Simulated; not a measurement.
# LiPb: what relativity and spin–orbit coupling change

```
CELL_PARAMETERS angstrom
2.49350 1.43962 2.06267
-2.49350 1.43962 2.06267
0.00000 -2.87925 2.06267
ATOMIC_POSITIONS crystal
Li 0.50000 0.50000 0.50000
Pb 0.00000 0.00000 0.00000
```

Atoms are numbered in the order listed.

The cell is COD entry 1523130, as deposited and not checked against the literature; nothing was relaxed.

One fixed cell is solved with PBE by PAW (frozen-core files) under different relativistic treatments. Pressure is positive in compression.

Settings: a Γ-centred 10×10×10 k mesh, Fermi–Dirac smearing of 0.03 eV, cutoff 420 eV, no spin polarisation.

```csv
setting,P (GPa),"lowest level at Γ above −25 eV, from the valence-band top or, without a gap, the Fermi level (eV)"
scalar-relativistic,0.74,?
with spin–orbit coupling,0.72,?
```

Question: Give the missing entry: row "with spin–orbit coupling", column "lowest level at Γ above −25 eV, from the valence-band top or, without a gap, the Fermi level (eV)".

Answer: -18.18.

Question: What belongs in the row "scalar-relativistic", column "lowest level at Γ above −25 eV, from the valence-band top or, without a gap, the Fermi level (eV)"?

Answer: -16.84.

Of two timed runs behind this (inputs of 2 atoms), the shorter needed 12 s of wall time and the longer 19 s, on one thread of AMD EPYC 9R45 (Zen 5), where recorded. Launch command: `dft run input.yaml --threads 1 --pin off --max-ram 2048MiB --backend cpu --events-out ev --progress --plain --runs-dir out`. Some hosts were shared, and the program was a development build.
